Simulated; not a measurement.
Crystal: SnSe2.

```
Sn Se
1.0
     3.81100    0.00000    0.00000
    -1.90550    3.30042    0.00000
     0.00000    0.00000    6.13600
Sn Se
1 2
Direct
  0.00000 0.00000 0.00000
  0.66667 0.33333 0.75100
  0.33333 0.66667 0.24900
```

Base run:

```yaml
Program: an electronic-structure code
Functional: LDA
Potentials_or_basis: all-electron LAPW, scalar-relativistic
Cutoff: 240 eV (chosen from the basis error)
Basis_error_allowed: 0.002 eV/atom
k_mesh: 8 × 8 × 5
Occupations: fermi-dirac, width 0.05 eV
Spin: no spin polarisation
```

Its results: band gap on the k mesh 0.68 eV, indirect (least direct gap 0.88 eV); pressure 0.8 GPa; largest force 0.477 eV/Å.

The run is repeated on the same cell with these changes: functional from LDA to r2SCAN. What comes out?

Band gap on the k mesh 1.10 eV, indirect (least direct gap 1.55 eV); pressure 3.6 GPa; largest force 0.517 eV/Å.

r2SCAN gives the wider gap, since meta-GGAs in the generalised Kohn-Sham scheme recover part of the derivative discontinuity.

Caveats: spin-orbit coupling is left out, which moves the levels of the heavy elements.

Wall-clock times with 3 atoms in the input: LDA band structure, 9.9 s on 2 threads of Intel Xeon 6975P-C (Granite Rapids); r2SCAN band structure, 44 s on 2 threads of AMD EPYC 7R43 (Zen 3). The times give a sense of scale, and aren't a controlled comparison. The hosts were shared with other jobs. The program was a development build.
